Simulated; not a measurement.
**SnSb: levels along high-symmetry lines**

```
Sn Sb
1.0
     0.00000    3.06500    3.06500
     3.06500    0.00000    3.06500
     3.06500    3.06500    0.00000
Sn Sb
1 1
Direct
  0.00000 0.00000 0.00000
  0.50000 0.50000 0.50000
```

Atoms are numbered in the order listed.

The cell is COD entry 9008724, as deposited and not checked against the literature; nothing was relaxed.

No spin–orbit coupling, which matters for the heavy atoms here.

Level of theory: DFT, PBE, all-electron LAPW, scalar-relativistic.

The runs use a Γ-centred 9×9×9 k mesh, Fermi–Dirac smearing of 0.03 eV, basis error target 1 meV/atom, no spin polarisation.

Points in fractions of the reciprocal vectors of this cell: Γ (0, 0, 0), X (0.5, 0, 0.5), U (0.625, 0.25, 0.625), K (0.375, 0.375, 0.75), L (0.5, 0.5, 0.5), W (0.5, 0.25, 0.75). The path joins them by straight lines in the order Γ–X–U–K–Γ–L–W–X; legs that retrace an earlier one aren't tabulated. Energies are in eV from the Fermi level.

(1) Metal or insulator at this level of theory?

(2) Tabulate bands 21 to 25, counted from the lowest band of the run, along the path.

Answers

(1) No gap opens: metallic or semimetallic.

(2) 
```json
{"k (1/Å)": "0.00", "point": "Γ", "band 21": "-0.77", "band 22": "-0.77", "band 23": "-0.77", "band 24": "4.59", "band 25": "4.59"}
{"k (1/Å)": "0.26", "point": "", "band 21": "-1.20", "band 22": "-1.20", "band 23": "0.94", "band 24": "2.28", "band 25": "4.50"}
{"k (1/Å)": "0.51", "point": "", "band 21": "-2.01", "band 22": "-2.01", "band 23": "-1.07", "band 24": "3.44", "band 25": "4.00"}
{"k (1/Å)": "0.77", "point": "", "band 21": "-3.71", "band 22": "-2.64", "band 23": "-2.64", "band 24": "2.79", "band 25": "6.34"}
{"k (1/Å)": "1.02", "point": "X", "band 21": "-5.11", "band 22": "-2.87", "band 23": "-2.87", "band 24": "2.57", "band 25": "6.84"}
{"k (1/Å)": "1.12", "point": "", "band 21": "-5.08", "band 22": "-2.83", "band 23": "-2.74", "band 24": "2.70", "band 25": "6.60"}
{"k (1/Å)": "1.21", "point": "", "band 21": "-5.00", "band 22": "-2.72", "band 23": "-2.43", "band 24": "3.08", "band 25": "6.02"}
{"k (1/Å)": "1.30", "point": "", "band 21": "-4.85", "band 22": "-2.53", "band 23": "-2.05", "band 24": "3.68", "band 25": "5.30"}
{"k (1/Å)": "1.39", "point": "U", "band 21": "-4.65", "band 22": "-2.28", "band 23": "-1.65", "band 24": "4.43", "band 25": "4.55"}
{"k (1/Å)": "1.54", "point": "", "band 21": "-4.37", "band 22": "-2.99", "band 23": "-0.43", "band 24": "3.07", "band 25": "5.07"}
{"k (1/Å)": "1.70", "point": "", "band 21": "-3.85", "band 22": "-3.73", "band 23": "0.91", "band 24": "1.64", "band 25": "5.93"}
{"k (1/Å)": "1.86", "point": "", "band 21": "-4.37", "band 22": "-2.99", "band 23": "-0.43", "band 24": "3.07", "band 25": "5.07"}
{"k (1/Å)": "2.02", "point": "K", "band 21": "-4.65", "band 22": "-2.28", "band 23": "-1.65", "band 24": "4.43", "band 25": "4.55"}
{"k (1/Å)": "2.29", "point": "", "band 21": "-3.74", "band 22": "-1.12", "band 23": "-0.35", "band 24": "2.47", "band 25": "3.47"}
{"k (1/Å)": "2.56", "point": "", "band 21": "-2.50", "band 22": "0.13", "band 23": "1.26", "band 24": "1.33", "band 25": "1.98"}
{"k (1/Å)": "2.83", "point": "", "band 21": "-1.30", "band 22": "-0.44", "band 23": "0.49", "band 24": "3.04", "band 25": "3.23"}
{"k (1/Å)": "3.10", "point": "Γ", "band 21": "-0.77", "band 22": "-0.77", "band 23": "-0.77", "band 24": "4.59", "band 25": "4.59"}
{"k (1/Å)": "3.32", "point": "", "band 21": "-0.74", "band 22": "-0.74", "band 23": "0.05", "band 24": "3.79", "band 25": "3.79"}
{"k (1/Å)": "3.55", "point": "", "band 21": "-0.63", "band 22": "-0.63", "band 23": "0.74", "band 24": "2.51", "band 25": "2.51"}
{"k (1/Å)": "3.77", "point": "", "band 21": "-0.38", "band 22": "-0.38", "band 23": "1.06", "band 24": "1.45", "band 25": "1.45"}
{"k (1/Å)": "3.99", "point": "L", "band 21": "-0.15", "band 22": "-0.15", "band 23": "0.93", "band 24": "0.93", "band 25": "1.29"}
{"k (1/Å)": "4.17", "point": "", "band 21": "-1.40", "band 22": "-1.09", "band 23": "0.58", "band 24": "1.13", "band 25": "2.65"}
{"k (1/Å)": "4.35", "point": "", "band 21": "-2.83", "band 22": "-2.56", "band 23": "0.71", "band 24": "1.36", "band 25": "4.69"}
{"k (1/Å)": "4.53", "point": "", "band 21": "-3.85", "band 22": "-3.73", "band 23": "0.91", "band 24": "1.64", "band 25": "5.93"}
{"k (1/Å)": "4.71", "point": "W", "band 21": "-4.23", "band 22": "-4.23", "band 23": "1.00", "band 24": "1.78", "band 25": "5.71"}
{"k (1/Å)": "4.84", "point": "", "band 21": "-4.60", "band 22": "-3.80", "band 23": "-0.13", "band 24": "3.02", "band 25": "4.50"}
{"k (1/Å)": "4.97", "point": "", "band 21": "-4.88", "band 22": "-3.36", "band 23": "-1.40", "band 24": "3.51", "band 25": "4.62"}
{"k (1/Å)": "5.10", "point": "", "band 21": "-5.06", "band 22": "-3.01", "band 23": "-2.42", "band 24": "2.82", "band 25": "6.10"}
{"k (1/Å)": "5.23", "point": "X", "band 21": "-5.11", "band 22": "-2.87", "band 23": "-2.87", "band 24": "2.57", "band 25": "6.84"}
```

Run time: the run behind this (2 atoms in its input) needed 20 s of wall time on one thread (processor not recorded). Launch command: `dft run input.yaml --threads 1 --pin off --max-ram 2048MiB --backend cpu --events-out ev --progress --plain --runs-dir out`. The program was a development build.
